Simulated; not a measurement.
Runs of the program on YSi. It takes space group Cmcm (No. 63, orthorhombic). Conventional cell: a = 4.287 Å, b = 10.568 Å, c = 3.834 Å, α = 90.00°, β = 90.00°, γ = 90.00°. Around Y (site symmetry m2m) lie 7 Si at 2.96 to 3.13 Å. Si (site symmetry m2m) is surrounded by 2 Si at 2.49 Å. The cell is a database's computed one.

| task | level | cell | k mesh | points for each segment of the path | mesh quality | gap on the mesh (eV) | pressure (GPa) | relaxed volume (Å³/atom) | largest force (eV/Å) |
| --- | --- | --- | --- | --- | --- | --- | --- | --- | --- |
| relaxation of cell and atoms | PBEsol+D3(BJ) | relaxed | 7 × 7 × 7 | - | not flagged | - | 0.0 | (a) | - |
| band structure | HSEsol | as given | 4 × 4 × 4 | 4 | coarse | none | -2.6 | - | 0.12 |
| band structure | HSE06 | as given | 4 × 4 × 4 | 4 | coarse | none | -0.7 | - | (b) |
| relaxation of cell and atoms | PBE+D4 | relaxed | 7 × 7 × 7 | - | not flagged | - | 0.0 | 21.13 | 0.01 |
| relaxation of cell and atoms | PBEsol+D4 | relaxed | 7 × 7 × 7 | - | not flagged | - | 0.0 | 20.74 | - |

Alike in all rows: potentials or basis built-in PAW; no spin polarisation; cutoff (eV) 420; smearing fermi-dirac 0.05 eV.

Question: Fill in the values left out.

Answer: (a) 20.37; (b) 0.09.

Caveats: some runs use coarse meshes; the PAW data sets come from PBE, with cores solved anew for the run's functional, which leaves a small shift of forces and pressure (some runs); the plane-wave basis is chosen anew once the cell has moved, so the energies of steps on either side of that aren't comparable (some runs); the thresholds are loose for stress (some runs).

A k mesh can miss the band edges, and the runs leave out spin-orbit coupling on Y.

A gap of «none» marks a metal or a gap under the smearing width.

Wall time of the runs with 4 atoms in the input: PBE+D4 cell relaxation, 9 s; PBEsol+D3(BJ) cell relaxation, 9.2 s; PBEsol+D4 cell relaxation, 11 s; HSEsol band structure, 2.4 min; HSE06 band structure, 3.8 min. They ran on 2 threads of various AMD EPYC and Intel Xeon processors. Launch command: `dft run input.yaml --threads 2 --pin off --max-ram 5632MiB --backend cpu --events-out ev --progress --plain --runs-dir out`. Each time covers all that its run computed. The hosts were shared, and the program was a development build.
